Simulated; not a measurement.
A sound run on MnRh (Pm-3m), start Mn1↑ Mn2↓ (DFT, PBE, PAW with the program's default frozen-core files, scalar-relativistic):

```yaml
crystal:
  lattice:
    - [3.044, 0.0, 0.0]
    - [0.0, 3.044, 0.0]
    - [0.0, 0.0, 6.088]
  atoms:
    - { symbol: Mn, position: [0.0, 0.0, 0.0], spin: 4.0 }
    - { symbol: Mn, position: [0.0, 0.0, 0.5], spin: -4.0 }
    - { symbol: Rh, position: [0.5, 0.5, 0.25] }
    - { symbol: Rh, position: [0.5, 0.5, 0.75] }
magnetization:
  spin_polarized: true
kpoints:
  mp_grid: { grid: [12, 12, 6] }
scf:
  occupations: { method: fermi_dirac, width: 0.05 }
  lower_state_search: "off"
hamiltonian:
  xc: pbe
  pseudopotentials: { kind: paw }
output:
  forces: true
  stress: true
  eigenvalues: true
  populations: true
  write_density: true
  write_potential: true
  elf: true
  volumetric_format: npy
```

It converged in 12 iterations. Site moments (μB): Mn1 3.56, Mn2 -3.56, Rh3 0.00, Rh4 0.00. Cell moment 0.00 μB. Pressure -0.82 GPa.

The input is then changed, output keys apart:

```diff
-  occupations: { method: fermi_dirac, width: 0.05 }
+  occupations: { method: fermi_dirac, width: 0.3 }
+  n_extra_bands: 0
+  max_iter: 50
```

Q: What does the program do with it?

A: The input was rejected before any iteration. The fault put in on purpose is too few bands; the log may name another complaint first.
```
Error: inconsistent input (scf.n_extra_bands, scf.occupations.method): n_bands = 32 leaves no empty band above the 32 bands per channel that the deck's 64 electrons occupy, and the occupations search for the Fermi level (a smearing at a finite width, or tetrahedra): a level found among occupied bands alone can fill a metal as an insulator; raise scf.n_extra_bands until at least 33 bands are solved (omitted, it auto-derives to 46) (see scf.n_extra_bands in the input reference)
```
